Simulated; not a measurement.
Equation of state of Li3In2

A database entry relaxed whole under r2SCAN (R-3m):

```xyz
5
Lattice="2.3642 1.3650 4.8859 -2.3642 1.3650 4.8859 0.0000 -2.7300 4.8859" Properties=species:S:1:pos:R:3 pbc="T T T"
Li    0.0000    0.0000    0.0000
Li    0.0000    0.0000    5.9136
Li    0.0000    0.0000    8.7441
In    0.0000    0.0000   11.6251
In    0.0000    0.0000    3.0325
```

The cell was scaled uniformly, its shape held, and the atoms relaxed at each volume with plane-wave PAW DFT (r2SCAN, 500 eV, 9×9×9 Γ-centred mesh, fermi-dirac occupations of width 0.100 eV; no spin, no spin-orbit coupling). One row is withheld.

```
volume (Å³/atom)  energy over the lowest (meV/atom)  pressure (GPa)
          17.786                                8.5            2.48
          18.164                                3.7            1.59
          18.543                                1.0            0.79
          18.921                                0.0            0.06
          19.300                                0.7           -0.60
          19.678                                  ?               ?
          20.056                                6.3           -1.72
```

Q: Fit the pressures of the other rows to the third-order Birch-Murnaghan form.

A: With f = [(V₀/V)^(2/3) − 1]/2 and P = 3B₀f(1 + 2f)^(5/2)[1 + 3(B₀′ − 4)f/2], least squares gives V₀ = 18.95 Å³ an atom, B₀ = 34.2 GPa and B₀′ = 4.2; the rows miss the fit by less than 0.01 GPa. The slope of the energies differs from these pressures by less than 0.05 GPa.

Q: What does the withheld row hold?

A: The fit gives -1.19 GPa at 19.678 Å³; the run gave -1.19 GPa and 2.8 meV an atom.

Caveats: the shape of the cell was held, so B₀ is an upper bound where the axes differ in stiffness; 0 K, fixed nuclei; the symmetry was kept, and this need not be the phase that is stable at 0 K; one mesh for all volumes; pressure is positive in compression.

Run times: 8 timed runs behind this (inputs of 5 atoms) needed 83 s to 2.6 min of wall time each (median 99 s), on 2 threads of Arm Neoverse N1. Launch command: `dft run input.yaml --threads 2 --pin off --max-ram 5632MiB --backend cpu --events-out ev --progress --plain --runs-dir out`. The hosts were shared, so the times are rough. The program was a development build.
